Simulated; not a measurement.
The system is SrCo2P2.

```
CELL_PARAMETERS angstrom
-1.89700 1.89700 5.80500
1.89700 -1.89700 5.80500
1.89700 1.89700 -5.80500
ATOMIC_POSITIONS crystal
Sr 0.00000 0.00000 0.00000
Co 0.25000 0.75000 0.50000
Co 0.75000 0.25000 0.50000
P 0.64750 0.64750 0.00000
P 0.35250 0.35250 0.00000
```

| Item | Value |
| --- | --- |
| Program | unnamed code |
| Task | single point |
| Functional | PBEsol |
| Potentials or basis | built-in PAW |
| Cutoff | 420 eV (not typed: the program's choice for these potentials) |
| k mesh | 10 × 10 × 10 |
| Occupations | fermi-dirac, width 0.05 eV |
| Spin | collinear spin, ferromagnetic start |
| Starting moments | [0.0, 2.0, 2.0, 0.0, 0.0] μB |

On this cell: pressure -7.0 GPa; largest force 0.851 eV/Å; net moment 0.65 μB per cell; site moments Sr +0.00; Co +0.33; P -0.00 μB; band gap on the k mesh none (metal or under the smearing width).

The same run follows on a disturbed copy (atoms moved at random, drawn with an rms of 0.05 Å):

```xyz
5
Lattice="-1.8970 1.8970 5.8050 1.8970 -1.8970 5.8050 1.8970 1.8970 -5.8050" Properties=species:S:1:pos:R:3 pbc="T T T"
Sr    0.0112   -0.0014    0.0227
Co    1.8884   -0.0594    2.8826
Co   -0.0436    1.9312    2.9134
P    -0.0215    0.0094    7.4837
P    -0.0046   -0.0347    4.1233
```

Task: What changes?

Result: The energy (extrapolated to zero smearing) moves by +24.7 meV/atom; pressure -7.6 GPa; largest force 1.262 eV/Å; net moment 0.56 μB per cell; site moments Sr +0.00; Co +0.28; P -0.00 μB; band gap on the k mesh none (metal or under the smearing width).

Forces in eV/Å, atoms in the order of the input:
```
Sr  -0.082 -0.031 -0.100
Co  -0.109  0.776  0.236
Co   0.299 -0.764 -0.133
P   -0.058 -0.423  1.179
P   -0.049  0.442 -1.182
```

Stress tensor (GPa, compression positive):
```
-8.32 -0.08  0.08
-0.08 -7.50  1.58
 0.08  1.58 -7.09
```

Caveats: the PAW data sets come from PBE, with cores solved anew for the run's functional, which leaves a small shift of forces and pressure.

Of two timed runs behind this (PBEsol single point; inputs of 5 atoms), the shorter took 64 s of wall time and the longer 10 min, on 2 threads of Arm Neoverse N1. Launch command: `dft run input.yaml --threads 2 --pin off --max-ram 5632MiB --backend cpu --events-out ev --progress --plain --runs-dir out`. The hosts were shared with other jobs. The program was a development build.
